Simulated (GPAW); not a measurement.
# B5W2 (R-3m) in GPAW: single point with PBE

Aim: the single point of B5W2 with PBE.

All numbers are computed with GPAW 26.7.0; they aren't measurements. Logs are shortened: lines on timing, memory, paths and dates and some standing lists are left out, and cuts for length are marked. The log counts tension as positive stress, the text compression.

## Step 1: The crystal as given

It takes space group R-3m (No. 166, trigonal). Conventional cell: a = 3.011 Å, b = 3.011 Å, c = 20.930 Å, α = 90.00°, β = 90.00°, γ = 120.00°. W (site symmetry 3m) is surrounded by 13 B at 2.31 to 2.59 Å. Around B (site symmetry -3m) lie 6 B at 1.78 Å. B (site symmetry 3m) has 3 B at 1.74 Å as nearest neighbours. Around B (site symmetry 3m) lie 6 B at 1.78 to 1.92 Å.

## Step 2: Single point, PBE

run.py reads:

```python
from ase.dft.bandgap import bandgap
from ase.io import read, write
from ase.units import GPa
from gpaw import GPAW, PW

atoms = read('B5W2.xyz')

calc = GPAW(mode=PW(650),
            xc='PBE',
            kpts={'size': (6, 6, 6), 'gamma': True},
            occupations={'name': 'fermi-dirac', 'width': 0.05},
            nbands=41,
            maxiter=120,
            txt='gpaw.txt')
atoms.calc = calc
energy = atoms.get_potential_energy()
forces = atoms.get_forces()
stress = atoms.get_stress()
calc.write('gs.gpw')
write('result.traj', atoms)
print(f'Energy: {energy:.6f} eV')
print('Forces (eV/A):')
print(forces.round(4))
print('Stress (GPa):', (stress / GPa).round(3))
print('Fermi level:', round(calc.get_fermi_level(), 4), 'eV')
print(f'Gap: {bandgap(calc)[0]:.4f} eV, direct: {bandgap(calc, direct=True)[0]:.4f} eV')
```

B5W2.xyz reads:

```xyz
7
Lattice="1.5055000000 0.8692008303 6.9766666667 -1.5055000000 0.8692008303 6.9766666667 0.0000000000 -1.7384016605 6.9766666667" Properties=species:S:1:pos:R:3 pbc="T T T"
W      0.0000000000      0.0000000001     19.3602500001
W      0.0000000000      0.0000000000      1.5697500000
B      0.0000000000      0.0000000001     10.4650000000
B      0.0000000000      0.0000000001     13.9603100001
B      0.0000000000      0.0000000000      6.9696900000
B      0.0000000000      0.0000000001     17.0370200001
B      0.0000000000      0.0000000000      3.8929800000
```

Potentials or basis: GPAW PAW data sets (gpaw-data 1.2.1), pw.

Launch:

```
OMP_NUM_THREADS=1 python run.py
```

gpaw.txt:

```text
__  _  _
 | _ |_)|_||  |
 |__||  | ||/\| - 26.7.0

Input parameters:
  mode=PW(ecut=650.0),
  kpts=MonkhorstPack(size=(6, 6, 6), gamma=True),
  maxiter=120,
  nbands=41,
  occupations=Occupations(name='fermi-dirac', width=0.05),
  xc=XC(name='PBE')

Diagonalizing LCAO Hamiltonian
Converting LCAO to pw mode

       W

       B

       B

       B

       B

       B

       W

Atoms  # Å, Bohr magnetons
|   | symbol |        x |        y |         z |    initial magnetic moments |
|---|--------|----------|----------|-----------|-----------------------------|
| 0 |      W | 0.000000 | 0.000000 | 19.360250 | ( 0.0000,  0.0000,  0.0000) |
| 1 |      W | 0.000000 | 0.000000 |  1.569750 | ( 0.0000,  0.0000,  0.0000) |
| 2 |      B | 0.000000 | 0.000000 | 10.465000 | ( 0.0000,  0.0000,  0.0000) |
| 3 |      B | 0.000000 | 0.000000 | 13.960310 | ( 0.0000,  0.0000,  0.0000) |
| 4 |      B | 0.000000 | 0.000000 |  6.969690 | ( 0.0000,  0.0000,  0.0000) |
| 5 |      B | 0.000000 | 0.000000 | 17.037020 | ( 0.0000,  0.0000,  0.0000) |
| 6 |      B | 0.000000 | 0.000000 |  3.892980 | ( 0.0000,  0.0000,  0.0000) |

Unit cell  # Å
| periodic |         x |         y |        z |  lengths |    angles |
|----------|-----------|-----------|----------|----------|-----------|
|      yes |  1.505500 |  0.869201 | 6.976667 | 7.189987 | 24.173028 |
|      yes | -1.505500 |  0.869201 | 6.976667 | 7.189987 | 24.173028 |
|      yes |  0.000000 | -1.738402 | 6.976667 | 7.189987 | 24.173028 |

Number of symmetries: 12
Symmetry operations  # r_c * U_cc + t_c -> r_c
|    | kind |            matrix            |
|----|------|------------------------------|
|  0 |  E   |  1, 0, 0,  0, 1, 0,  0, 0, 1 |
|  1 |  σ   |  1, 0, 0,  0, 0, 1,  0, 1, 0 |
|  2 |  σ   |  0, 1, 0,  1, 0, 0,  0, 0, 1 |
|  3 |  C3  |  0, 1, 0,  0, 0, 1,  1, 0, 0 |
|  4 |  C3  |  0, 0, 1,  1, 0, 0,  0, 1, 0 |
|  5 |  σ   |  0, 0, 1,  0, 1, 0,  1, 0, 0 |
|  6 |  C2  |  0, 0,-1,  0,-1, 0, -1, 0, 0 |
|  7 |  S6  |  0, 0,-1, -1, 0, 0,  0,-1, 0 |
|  8 |  S6  |  0,-1, 0,  0, 0,-1, -1, 0, 0 |
|  9 |  C2  |  0,-1, 0, -1, 0, 0,  0, 0,-1 |
| 10 |  C2  | -1, 0, 0,  0, 0,-1,  0,-1, 0 |
| 11 |  i   | -1, 0, 0,  0,-1, 0,  0, 0,-1 |

BZ-sampling:
  Number of BZ points: 216
  Number of IBZ points: 32

  Monkhorst-Pack size: [6, 6, 6]
  Monkhorst-Pack shift: [0.08333333333333333, 0.08333333333333333, 0.08333333333333333]

K-points  # in reciprocal-cell coordinates
|     |                                coordinates |     weight |
|-----|--------------------------------------------|------------|
|   0 | (  0.00000000,   0.00000000,   0.00000000) | 0.00462963 |
|   1 | (  0.16666667,   0.00000000,  -0.16666667) | 0.02777778 |
|   2 | (  0.16666667,   0.00000000,   0.00000000) | 0.02777778 |
|   3 | (  0.16666667,   0.16666667,  -0.16666667) | 0.02777778 |
|   4 | (  0.16666667,   0.16666667,   0.00000000) | 0.02777778 |
|   5 | (  0.16666667,   0.16666667,   0.16666667) | 0.00925926 |
|   6 | (  0.33333333,  -0.16666667,  -0.16666667) | 0.02777778 |
|   7 | (  0.33333333,   0.00000000,  -0.33333333) | 0.02777778 |
|   8 | (  0.33333333,   0.00000000,  -0.16666667) | 0.05555556 |
|   9 | (  0.33333333,   0.00000000,   0.00000000) | 0.02777778 |
| ... |                                            |            |
|  31 | (  0.50000000,   0.50000000,   0.50000000) | 0.00462963 |

Plane wave coefficients: 2072
Cutoff: 650.0 eV

Spin-components: 1 (collinear spins)
Bands:           41
Projectors:      37
Spin-degeneracy: 2
Datatype:        complex128

Parallelization:
  kpt:    1
  domain: 1
  band:   1

Density:
  Valence electrons: 43.0
  Components: 1
  Grid points: [45 45 45]
  Charge: 0.0  # |e|

Potential:
  Grid points: [45 45 45]

species:
  W:
    name:    Tungsten
    Z:       74.0
    valence: 14
    core:    60
    charge:  0.0  # [|e|]
    compensation charges:
      type: gauss
      rc: 0.40  # [Å]
      lmax: 2
    cutoffs:
      filter: 2.36  # [Å]
      core: 3.02  # [Å]
    projectors
    | kind |    occ | energy [eV] | rcut [Å] |
    |------|--------|-------------|----------|
    |   5s |  2.000 |     -78.830 |    1.344 |
    |   6s |  2.000 |      -5.697 |    1.344 |
    |   5p |  6.000 |     -43.233 |    1.355 |
    |   6p |  0.000 |      -1.367 |    1.355 |
    |   5d |  4.000 |      -4.494 |    1.228 |
    |    d |        |      22.717 |    1.228 |

    Using partial waves for W as LCAO basis

  B:
    name:    Boron
    Z:       5.0
    valence: 3
    core:    2
    charge:  0.0  # [|e|]
    compensation charges:
      type: gauss
      rc: 0.20  # [Å]
      lmax: 2
    cutoffs:
      filter: 1.14  # [Å]
      core: 1.38  # [Å]
    projectors
    | kind |    occ | energy [eV] | rcut [Å] |
    |------|--------|-------------|----------|
    |   2s |  2.000 |      -9.443 |    0.635 |
    |   2p |  1.000 |      -3.606 |    0.635 |
    |    s |        |      17.768 |    0.635 |
    |    p |        |      23.605 |    0.635 |
    |    d |        |       0.000 |    0.635 |

    Using partial waves for B as LCAO basis

Reference energy: -880890.791146  # eV

eigensolver:
  PPCG
  Converge bands: occupied
  niter=2

density mixing:
  MSR1-Mixer
  Pratt-step length: 0.05
  Maximum mixing coefficient: 0.75
  Old densities: 10
  SVD Regularization: 0.005
  Good broyden scale: 1.0
  Trust region scale: 1.0
  Backstep threshold: 4.0
  History deletion threshold: 6.0
  Fourier metric: weight=20.0, sigma=0.015

occupation numbers:
  Fermi-Dirac:
    width: 0.0500  # eV

poisson solver:
  ecut: 5200.0  # eV

xc functional:
  name: PBE with 2 nearest neighbor stencil

convergence criteria:
- Maximum [total energy] change in last 3 cyles: 0.0005 eV / valence electron
- Maximum integral of absolute [dens]ity change: 0.0001 electrons / valence electron
- Maximum integral of absolute [eigenst]ate change: 4e-08 eV^2 / valence electron
maximum number of iterations: 120

SCF iterations
|iter     | |      energy | eigst |  dens |
|---------|-|-------------|-------|-------|
|iter:   1| |  -57.793657 | +0.26 |       |
|iter:   2| |  -56.657648 | -2.01 | -0.95 |
|iter:   3| |  -54.878075 | -1.19 | -1.03 |
|iter:   4| |  -54.457227 | -2.28 | -1.49 |
|iter:   5| |  -54.450073 | -3.11 | -1.80 |
|iter:   6| |  -54.471347c| -3.55 | -2.09 |
|iter:   7| |  -54.472110 | -4.81 | -2.81 |
|iter:   8| |  -54.472150c| -6.13 | -3.55 |
|iter:   9| |  -54.472151c| -7.69c| -4.25c|

Converged in 9 steps
Energy contributions relative to reference atoms: (reference = -880890.791146)

Energy contributions:
  Kinetic:          76.201781
  Coulomb:         -60.262229
  Zero:             -0.008518
  External:          0.000000
  Xc:              -70.391430
  Entropy:          -0.023509
  Spinorbit:         0.000000
  ----------------------------
  Free energy:     -54.483906
  Extrapolated:    -54.472151

dipole moment: (-0.000000, 0.000000, 0.000039)  # |e|*Ang

Fermi level: 16.573
Eigenvalues  # (at kpt = [0.000, 0.000, 0.000])
| band index |      eig [eV] | occ [0-2] |
|------------|---------------|-----------|
|          0 |       -58.264 |     2.000 |
|        ... |               |           |
|         16 |        11.817 |     2.000 |
|         17 |        12.873 |     2.000 |
|         18 |        12.873 |     2.000 |
|         19 |        14.191 |     2.000 |
|         20 |        14.191 |     2.000 |
|         21 |        14.682 |     2.000 |
|         22 |        15.745 |     2.000 |
|         23 |        15.745 |     2.000 |
|         24 |        17.184 |     0.000 |
|         25 |        17.184 |     0.000 |
|         26 |        18.251 |     0.000 |
|         27 |        19.124 |     0.000 |
|         28 |        19.124 |     0.000 |
|         29 |        20.685 |     0.000 |
|         30 |        21.046 |     0.000 |
|         31 |        23.073 |     0.000 |
|        ... |               |           |
|         40 |        32.631 |     0.000 |

No gap
No difference between direct/indirect transitions

Forces  # eV/Ang
|        x |        y |        z |
|----------|----------|----------|
|  0.00000 | -0.00000 | -0.22508 |  # W    0
| -0.00000 |  0.00000 |  0.22508 |  # W    1
|  0.00000 |  0.00000 |  0.00000 |  # B    2
|  0.00000 |  0.00000 |  0.41278 |  # B    3
|  0.00000 | -0.00000 | -0.41278 |  # B    4
|  0.00000 |  0.00000 |  0.32992 |  # B    5
|  0.00000 | -0.00000 | -0.32992 |  # B    6

Stress tensor  # eV/Ang^3
|         x |         y |         z |
|-----------|-----------|-----------|
| -0.187067 |  0.000000 | -0.000000 |
|  0.000000 | -0.187067 |  0.000000 |
| -0.000000 |  0.000000 | -0.157160 |

# Writing to gs.gpw (mode='')
```

It took 2.8 min on 1 thread of Intel Xeon 6975P-C (Granite Rapids), shared host; peak memory 0.5 GiB.

Results:

- Free energy: -54.4839 eV
- Pressure: 28.4 GPa
- Largest force: 0.413 eV/Å
- Band gap on the k mesh: none (metal or under the smearing width)

Forces in eV/Å, atoms in the order of the input:
```
W    0.000  0.000 -0.225
W    0.000  0.000  0.225
B    0.000  0.000  0.000
B    0.000  0.000  0.413
B    0.000  0.000 -0.413
B    0.000  0.000  0.330
B    0.000  0.000 -0.330
```

Stress tensor (GPa, compression positive):
```
29.97  0.00  0.00
 0.00 29.97  0.00
 0.00  0.00 25.18
```

Levels at points of the mesh, in eV from the Fermi level:
```
           k point  band 18  band 19  band 20  band 21  band 22  band 23  band 24  band 25
(0.00, 0.00, 0.00)    -3.70    -3.70    -2.38    -2.38    -1.89    -0.83    -0.83     0.61
(0.50, 0.00, 0.00)    -5.27    -4.68    -1.30     0.34     0.76     0.98     1.98     2.32
(0.50, 0.50, 0.00)    -5.87    -4.84    -1.62     0.32     0.58     1.99     2.03     2.23
(0.50, 0.50, 0.50)    -3.51    -3.51    -2.55    -2.32    -2.32    -0.22    -0.22    -0.05
```

Caveat: the k mesh is coarse (spacing up to 0.40 Å⁻¹), so the values aren't converged; the cutoff is short for stress and forces, so pressures can be off by a GPa or more; the pressure on the cell as given is tens of GPa; the program warned that so skewed a cell can give wrong results. Spin-orbit coupling is left out, which matters for the levels of W.
